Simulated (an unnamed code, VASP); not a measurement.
# Cross-check of InAs between VASP and the unnamed code, part 3 of 5

One calculation is typed for both programs; each brings its own data sets. How far apart do they land? Of the first pair: The structure shown is the end of the unnamed-code relaxation below.

VASP 6.6.1 and the unnamed code.

So far: The starting structure; the unnamed code: relaxation, LDA; VASP: single point, LDA, cell relaxed in part, pair 1.

## Step 3: VASP: single point, LDA, cell relaxed in part, pair 1 (continued)

Level of this step: LDA; plane waves and PAW (As, In_d) (VASP).

Numbers of over 12 decimals in the logs are rounded to 6 here.

OUTCAR, selected parts (step 3):

```text
ion  position               nearest neighbor table
   1  0.746  0.746  0.754-   2 2.59   2 2.59   2 2.60   2 2.60
   2  0.004  0.004  0.996-   1 2.59   1 2.59   1 2.60   1 2.60

  LATTYP: Found a body centered orthorhombic cell.
 ALAT       =     4.0902983044
 B/A-ratio  =     1.0430094362
 C/A-ratio  =     1.5047270160

 Subroutine GETGRP returns: Found  4 space group operations
 (whereof  2 operations were pure point group operations)

The static configuration has the point symmetry C_1h.
 The point group associated with its full space group is C_2v.

   k-points           NKPTS =   1728   k-points in BZ     NKDIM =   1728   number of bands    NBANDS=     15

   dimension x,y,z NGX =    32 NGY =   32 NGZ =   30
   dimension x,y,z NGXF=    64 NGYF=   64 NGZF=   60

   ENCUT  =  500.0 eV  36.75 Ry    6.06 a.u.   7.78  7.78  7.46*2*pi/ulx,y,z

   NELECT =      18.0000    total number of electrons

 k-points in reciprocal lattice and weights: Points of the shifted mesh
   0.04166667  0.04166667  0.04166667       0.001
   0.04166667  0.04166667  0.12500000       0.001
   0.04166667  0.04166667  0.20833333       0.001
   0.04166667  0.04166667  0.29166667       0.001
   0.04166667  0.04166667  0.37500000       0.001
   0.04166667  0.04166667  0.45833333       0.001
   0.04166667  0.04166667  0.54166667       0.001
   0.04166667  0.04166667  0.62500000       0.001
   0.04166667  0.04166667  0.70833333       0.001
[...]
0.95833333  0.95833333  0.87500000       0.001
   0.95833333  0.95833333  0.95833333       0.001

 average (electrostatic) potential at core
       1 -52.8455       2 -95.8639

 E-fermi :   4.8874

 k-point     1 :       0.0417    0.0417    0.0417
  band No.  band energies     occupation
    ...
      5      -9.6458      2.00000
      6      -7.4351      2.00000
      7       3.9458      2.00000
      8       4.5319      2.00000
      9       4.5840      2.00000
     10       5.0970      0.00000
     11       8.2898      0.00000
     12       8.5977      0.00000
     13       8.7051      0.00000
     14      12.1743      0.00000
    ...

 k-point     2 :       0.0417    0.0417    0.1250
  band No.  band energies     occupation
    ...
      5      -9.6445      2.00000
      6      -7.3247      2.00000
      7       3.1532      2.00000
      8       4.2533      2.00000
      9       4.4935      2.00000
     10       5.6080      0.00000
     11       8.3955      0.00000
     12       8.4243      0.00000
     13       9.1334      0.00000
     14      12.7383      0.00000
    ...

 k-point     3 :       0.0417    0.0417    0.2083
  band No.  band energies     occupation
    ...
      5      -9.6419      2.00000
      6      -7.0678      2.00000
      7       1.9284      2.00000
      8       3.9698      2.00000
      9       4.2995      2.00000
     10       5.8487      0.00000
     11       8.5756      0.00000
     12       8.7326      0.00000
     13       9.6612      0.00000
     14      12.9043      0.00000
    ...

  Total        0.5991597      0.5991597      0.0503020      0.5589506      0.0000000      0.0000000
  in kB       17.8760783     17.8760783      1.5007728     16.6764292      0.0000000      0.0000000
  external PRESSURE =      12.4176431 kB  Pullay stress =       0.0000000 kB

  energy-cutoff  :      500.00
  volume of cell :       53.70
      direct lattice vectors                 reciprocal lattice vectors
    -0.062197616  2.954475284  3.077391181    -0.165745514  0.165745514  0.162475282
     2.954475284 -0.062197616  3.077391181     0.165745514 -0.165745514  0.162475282
     2.892277668  2.892277668  0.000000000     0.172874135  0.172874135 -0.162475282

 POSITION                                       TOTAL-FORCE (eV/Angst)
 -----------------------------------------------------------------------------------
      4.33838      4.33838      4.59393        -0.000000     -0.000000     -0.001974
      2.89224      2.89224      0.02216         0.000000      0.000000      0.001974
 -----------------------------------------------------------------------------------
    total drift:                               -0.000020     -0.000020      0.000258

  FREE ENERGIE OF THE ION-ELECTRON SYSTEM (eV)
  ---------------------------------------------------
  free  energy   TOTEN  =        -9.0001441354 eV

  energy  without entropy=       -9.0001441354  energy(sigma->0) =       -9.00014414

 total charge
# of ion       s       p       d       tot
------------------------------------------
    1        1.228   1.582   0.024   2.834
    2        0.866   0.769   9.889  11.524
--------------------------------------------------
tot          2.093   2.352   9.913  14.359

[... 3 further parts left out ...]
```

The run ends at a pressure of 1.24 GPa, with forces up to 0.0020 eV/Å.

## Step 4: Comparison

Known differences besides the potentials themselves: the data sets hold 28 valence electrons in the unnamed code (on its PAW soft_1 files) and 18 in VASP; the cutoff is 420 eV in the unnamed code and 500 eV in VASP; VASP's log shows a relativistic correction to its local exchange, the unnamed code's none; the unnamed code's pressure holds a Pulay correction, VASP's none. Total energies have different zeros and are not compared.

Both answers:

| quantity | unnamed code | VASP | difference |
| --- | --- | --- | --- |
| pressure (GPa) | 1.10 | 1.24 | -0.14 |
| gap on the k mesh (eV) | 0.407 | 0.419 | -0.012 |

The largest component of a force difference here is 2 meV/Å. A gap on the mesh is an upper bound, since the band edges may lie between its points.

## Step 5: unnamed code: relaxation, LDA

The two programs are compared at the cell with which this relaxation starts, whose forces are those of its first step.

The structure compared here is the start of the unnamed-code relaxation; VASP solves that cell, so the two are compared at the walk's first step.

input.yaml reads:

```yaml
crystal:
  lattice:
    - [-0.0459297209, 2.9683352815, 3.0458053799]
    - [2.9683352815, -0.0459297209, 3.0458053799]
    - [2.9224055605, 2.9224055605, 0.0]
  atoms:
    - { symbol: As, position: [0.7482238727, 0.7482238727, 0.7517564846] }
    - { symbol: In, position: [0.0017761273, 0.0017761273, -0.0017564846] }
  conventional_axes: [[0, 0, 1], [1, -1, 0], [1, 1, -1]]
kpoints:
  mp_grid: { grid: [12, 12, 12], shift: [0.5, 0.5, 0.5] }
hamiltonian:
  xc: lda
  pseudopotentials: { kind: paw, paw: { folder: soft_1 }, xc_functional: pbe }
scf:
  occupations: { method: gaussian, width: 0.015 }
output:
  forces: true
  stress: true
  eigenvalues: true
relax:
  adjacent_minimum: "off"
  f_tol: 0.001
  max_steps: 60
  cell: { stress_tol: 0.01, fix: [a, angles] }
```

Run with:

```bash
dft run input.yaml --threads 4 --pin off --max-ram 10240MiB --backend cpu --events-out ev --progress --plain --runs-dir out
```

The program printed:

```text
[...]
Crystal: 2 atoms, lattice volume = 53.660 Å³
Basis set: ecut = 420 eV, 1039 PW (Γ)
Bands: 18, of which v1, the nominal top of the filled ones, is band 14 counted from 1 (13 counted from 0)
Symmetry: 2 space group operations
[...]
k-points: 468 of 1728 (time reversal used)
[...]
--- Relaxed structure (3 steps of the walk, 3 accepted, 1 SCFs on fresh bases) ---
[...]
cell:  # Å, volume = 53.9610 Å³
    - [-0.046639, 2.969044, 3.061427]
    - [2.969044, -0.046639, 3.061427]
    - [2.9224055605, 2.9224055605, 2.4604908799100694e-13]
  atoms:
    - { symbol: As, position: [0.747306, 0.747306, 0.752679] }
    - { symbol: In, position: [0.00269412, 0.00269412, -0.00267855] }
[key lines of the parts left out:]
SCF converged after 6 iterations
Free energy (F): -10231.290402 eV
Fermi energy:    7.880502 eV
P = ⅓ Tr σ = 0.8111 GPa (8.111 kbar)
```

The job ended after 50 s (4 threads of Arm Neoverse V1, shared host; peak memory 0.77 GiB).

(Continued in part 4 of 5.)

[Lines on the potential files, build, host, timing and source positions are cut from VASP's logs without a mark.]

[Logs are printed without paths, hosts, clocks, repeated set-up lines and the standing remarks that a program may print on its own settings, such as how far it seeks lower states.]

[Hosts, paths, dates, database ids (printed as entryN), source tags and the programs' standing remarks are cut or masked in the printed files.]

[VASP runs that did not converge can be left out without a line of their own.]
